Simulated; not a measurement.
# Response of LiPb to small distortions

```yaml
crystal:
  lattice:
    - [2.49350, 1.43962, 2.06267]
    - [-2.49350, 1.43962, 2.06267]
    - [0.00000, -2.87925, 2.06267]
  atoms:
    - { symbol: Li, position: [0.50000, 0.50000, 0.50000] }
    - { symbol: Pb, position: [0.00000, 0.00000, 0.00000] }
```

Atoms are numbered in the order listed.

The cell is COD entry 1523130, as deposited and not checked against the literature; nothing was relaxed.

Spin–orbit coupling is left out, though it moves levels of the heavy atoms by tenths of an eV or more.

Computed with DFT, PBE, all-electron LAPW, scalar-relativistic.

Sampling and basis: a Γ-centred 10×10×10 k mesh, Fermi–Dirac smearing of 0.03 eV, basis error target 1 meV/atom, no spin polarisation.

The unchanged cell is at 0.74 GPa.

In a metal, stresses and small energies carry noise from the k mesh.

x, y and z are the Cartesian axes of the cell as listed; fractional coordinates follow a strain, and an engineering shear is twice the off-diagonal strain component.

(1) With this change (xy engineering shear strain of +4 %), what becomes of the energy and stress?

(2) With this change (xy engineering shear strain of -1.5 %), what becomes of the energy and stress?

With atom 1 (Li) moved by (0.0300, 0.0000, 0.0000) Å: energy change under 1 meV/atom; stress change (xx, yy, zz, yz, xz, xy) 0.01, 0.01, 0.00, -0.01, 0.00, 0.00 GPa, compression positive; change of the force on Li1 (-0.047, 0.000, 0.000) eV/Å.

(3) What force constant does this one finite step give for Li1 along its displacement (all its periodic images move with it)?

Results:

(1) Energy change +2 meV/atom; stress change (xx, yy, zz, yz, xz, xy) 0.05, 0.26, -0.06, -0.13, 0.08, -0.64 GPa, compression positive.

(2) Energy change under 1 meV/atom; stress change (xx, yy, zz, yz, xz, xy) 0.01, 0.07, -0.02, -0.02, -0.07, 0.18 GPa, compression positive.

(3) k = −ΔF·u/|u|² = 1.55 eV/Å², so the force pulls the atom back.

Timing: 4 timed runs behind this (inputs of 2 atoms) took 17 to 71 s of wall time each, on one thread of Intel Xeon Platinum 8259CL (Skylake/Cascade Lake), where recorded. Launch command: `dft run input.yaml --threads 1 --pin off --max-ram 2048MiB --backend cpu --events-out ev --progress --plain --runs-dir out`. Some hosts were shared, so the times are rough. The program was a development build.
